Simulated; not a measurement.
The system is TiMo.

```
Mo Ti
1.0
     1.59357   -2.36042    0.00000
     1.59357    2.36042    0.00000
     0.00000    0.00000    4.25072
Mo Ti
1 1
Direct
  0.00000 0.00000 0.00000
  0.50000 0.50000 0.50000
```

The cell comes from a database or a generator and needn't be the stable form of this composition.

| Quantity | Value |
| --- | --- |
| Program | unnamed code |
| Task | relaxation of cell and atoms |
| Functional | HSE06 |
| Potentials or basis | built-in PAW |
| Cutoff | 420 eV (not typed: the program's choice for these potentials) |
| k mesh | 5 × 5 × 3 |
| Occupations | fermi-dirac, width 0.05 eV |
| Spin | no spin polarisation |

At the start: volume 15.99 Å³/atom.

Where does the relaxation end?

It ends after 7 steps and the volume is 15.54 Å³/atom (-2.8 %); space group Cmmm (No. 65, to 0.05 Å).

Step by step:
```
step  energy change (eV)  largest force (eV/Å)  volume (Å³)
   1              0.0000                0.0000        31.98
   2             -0.0068                0.0000        30.14
   3             -0.0236                0.0000        31.10
   4             -0.0246                0.0000        31.09
   5             -0.0251                0.0000        31.08
   6             -0.0251                0.0000        31.07
   7             -0.0248                0.0000        31.07
```

Final structure:
```yaml
crystal:
  lattice:
    - [1.61385, -2.33428, 0.00000]
    - [1.61385, 2.33428, 0.00000]
    - [0.00000, 0.00000, 4.12422]
  atoms:
    - { symbol: Mo, position: [0.00000, 0.00000, 0.00000] }
    - { symbol: Ti, position: [0.50000, 0.50000, 0.50000] }
```

Caveat: the k mesh is coarse (spacing up to 0.49 Å⁻¹), so the values aren't converged, least of all with exact exchange; the plane-wave basis is chosen anew once the cell has moved, so the energies of steps on either side of that aren't comparable; the PAW data sets come from PBE, with cores solved anew for the run's functional, which leaves a small shift of forces and pressure.

Cost: the HSE06 cell relaxation behind this (2 atoms in its input) needed 73 s of wall time on 2 threads of Intel Xeon Platinum 8223CL (Skylake/Cascade Lake), with a peak memory of 0.8 GiB. Launch command: `dft run input.yaml --threads 2 --pin off --max-ram 5632MiB --backend cpu --events-out ev --progress --plain --runs-dir out`. The host was shared with other jobs. The program was a development build.
